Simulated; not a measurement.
## TlCl at 6 GPa: from Born charge to LO–TO splitting and polaron coupling

These are results of DFT PBE+D3(BJ), scalar-relativistic, plane waves, PAW, not measurements. Settings: 420 eV plane-wave cutoff, Γ-centred 8×8×8 mesh, fixed occupations. No spin polarisation. Phonons by linear response, acoustic sum rule imposed.

The cell, relaxed at 6 GPa:
```
Tl Cl
1.0
     0.00000    3.02273    3.02273
     3.02273    0.00000    3.02273
     3.02273    3.02273    0.00000
Tl Cl
1 1
Direct
  0.00000 0.00000 0.00000
  0.50000 0.50000 0.50000
```

Spin–orbit coupling is left out, which matters for heavy elements. Other phases may be more stable at this pressure.

Linear response gives ν_TO = 128.0 cm⁻¹, Born charges ±1.987 e (positive on Tl) and ε∞ = 5.457. The primitive cell holds 55.237 Å³, and the masses are 204.380 and 35.450 amu.

Problem. Find ν_LO and the static dielectric constant.

Solution. The long-wave field adds a restoring force: ω_LO² − ω_TO² = Z*²e²/(ε_vac ε∞ μV). In these units ν_LO² − ν_TO² = 4.92064×10⁷ Z*²/(μ V ε∞) cm⁻², with μ = m₁m₂/(m₁ + m₂) = 30.210 amu: 21343 cm⁻². So ν_LO = √(128.0² + 21343) = 194.3 cm⁻¹, and the run gives 194.2. Lyddane–Sachs–Teller then gives ε0 = ε∞ (ν_LO/ν_TO)² = 12.56, against 12.56 in the run (it forms both from the same three quantities, so the match checks the arithmetic only). Between ν_TO and ν_LO the dielectric function is negative and an undamped crystal reflects fully: a reststrahlen band from 51.5 to 78.1 μm.

Problem. What do the Clausius–Mossotti polarisability and the Szigeti charge come to?

Solution. With the Lorentz local field, α = (3V/4π)(ε∞ − 1)/(ε∞ + 2) = 7.88 Å³ for the pair, and e_S = 3Z*/(ε∞ + 2) = 0.80 e. The Born charge includes the electrons' response to the dipole's own local field, and e_S takes that enhancement out. The Lorentz field assumes point-like polarisable ions, a poor picture once ε∞ is this large, since the electron clouds then overlap or are shared, so both numbers are formal here.

Problem. How strongly does a slow electron couple to the LO mode?

Solution. For one isotropic parabolic band, Fröhlich's constant is α_F = (1/ε∞ − 1/ε0) √(m* Ry/ħω_LO), with Ry = 13.606 eV, ħω_LO = 24.1 meV and m* in free-electron masses: α_F = 0.1036 × 23.77 × √m* = 2.46 √m*. The band mass isn't part of this run; for m* = 0.1, 0.3 and 1 it gives 0.78, 1.35, 2.46. In weak coupling the polaron lies α_F ħω_LO below the band edge (32 meV at m* = 0.3) with a mass m*(1 + α_F/6); past α_F of about 5 or 6 that expansion fails. A semilocal functional's ε∞ tends to be too large, which taken alone lowers α_F.

This rock-salt form isn't the usual stable structure of the compound at low pressure.

The PBE+D3(BJ) phonon run behind this took 32 s of wall time on one thread (processor not recorded). The program was a development build.
